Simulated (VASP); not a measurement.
Runs of VASP 6.6.1 on HfBe2. The structure is hexagonal, space group P6/mmm (No. 191). Conventional cell: a = 3.780 Å, b = 3.780 Å, c = 3.170 Å, α = 90.00°, β = 90.00°, γ = 120.00°. Around Hf (site symmetry 6/mmm) lie 12 Be at 2.70 Å. Be (site symmetry -6m2) has 3 Be at 2.18 Å as nearest neighbours. The cell comes from a database or a generator and needn't be the stable form of this composition.

| task | level | cell | cutoff (eV) | smearing | gap on the mesh (eV) | pressure (GPa) | relaxed volume (Å³/atom) |
| --- | --- | --- | --- | --- | --- | --- | --- |
| relaxation of cell and atoms | r2SCAN+D3(BJ) | relaxed | 600 | methfessel-paxton 0.1 eV | none | 0.1 | (a) |
| relaxation of cell and atoms | SCAN | relaxed | 600 | methfessel-paxton 0.1 eV | none | 0.0 | 12.87 |
| single point | r2SCAN | as given | 520 | fermi-dirac 0.05 eV | none | -0.3 | - |
| relaxation of cell and atoms | r2SCAN | relaxed | 600 | methfessel-paxton 0.1 eV | none | 0.0 | 13.04 |

Alike in all rows: potentials or basis VASP PAW PBE potentials, release 64 (Hf_pv, Be); no spin polarisation; k mesh 8 × 8 × 8.

Fill in the values left out.

(a) 12.82.

Caveats: the PAW data sets were made with another functional, which shifts forces and pressure a little; pairwise dispersion overbinds metals, which lowers pressure and volume (some runs).

A k mesh can miss the band edges, and the runs leave out spin-orbit coupling on Hf.

A gap of «none» marks a metal or a gap under the smearing width.

Wall time of the runs with 3 atoms in the input: r2SCAN single point, 2.3 min; r2SCAN+D3(BJ) cell relaxation, 8 min; r2SCAN cell relaxation, 8.3 min; SCAN cell relaxation, 13 min. They ran on one MPI rank of AMD EPYC 7R43 (Zen 3). Launch command: `mpirun -np 1 vasp_std > vasp.out`. Each time covers all that its run computed. The hosts were shared with other jobs, which can slow a run.
